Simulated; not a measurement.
All numbers below come from an electronic-structure code, DFT PBE, scalar-relativistic, plane waves, PAW. Settings: cutoff 420 eV, Γ-centred meshes spaced at most about 0.3 Å⁻¹ (2π included), Gaussian smearing. No spin polarisation.

Temperature and zero-point effects are left out.

Two relaxed structures of ZrO₂:

A.

```
CELL_PARAMETERS angstrom
5.32379 0.00000 0.00000
0.00000 5.09810 0.00000
0.00000 0.00000 5.12797
ATOMIC_POSITIONS crystal
Zr 0.03060 0.73424 0.74990
Zr 0.53060 0.26576 0.74990
Zr 0.96940 0.26576 0.24990
Zr 0.46940 0.73424 0.24990
O 0.22600 0.46540 0.50150
O 0.36447 0.93496 0.60460
O 0.86447 0.06504 0.60460
O 0.72600 0.53460 0.50150
O 0.13553 0.93496 0.10460
O 0.77400 0.53460 0.00150
O 0.63553 0.06504 0.10460
O 0.27400 0.46540 0.00150
```

B.

```
CELL_PARAMETERS angstrom
0.00000 2.55776 2.55776
2.55776 0.00000 2.55776
2.55776 2.55776 0.00000
ATOMIC_POSITIONS crystal
Zr 0.50000 0.50000 0.50000
O 0.75000 0.75000 0.75000
O 0.25000 0.25000 0.25000
```

**Question.** Which is lower in energy, and by how much?

**Answer.** A is lower, by 47 meV/atom. A has space group Pca2_1 (No. 29), 11.6 Å³/atom and a gap of 3.86 eV on its mesh; B has the fluorite type, space group Fm-3m (No. 225), 11.2 Å³/atom and a gap of 3.32 eV. Counting O atoms around Zr (those within 1.25 times the shortest such distance or 1.15 times the sum of covalent radii), A has Zr 7 and B has Zr 8. The lower one is the more open, so pressure narrows the difference. Origin: A and B, each reached from a cell as deposited in COD, among other starts. Shaken at random and relaxed again, B came back. The lowest form computed isn't among them: it has space group P2_1/c (No. 14), 12.0 Å³/atom, is reached from a cell as deposited in COD and lies 24 meV/atom below the best shown. Checks on A: no imaginary mode at Γ (other wave vectors untested). Checks on B: imaginary modes on a 4×4×4 q mesh (to 220i cm⁻¹).

Kohn–Sham gaps at this level usually fall short of measured ones. Some structure types and database cells were kept out of the candidates from the start, so a known form may be missing.
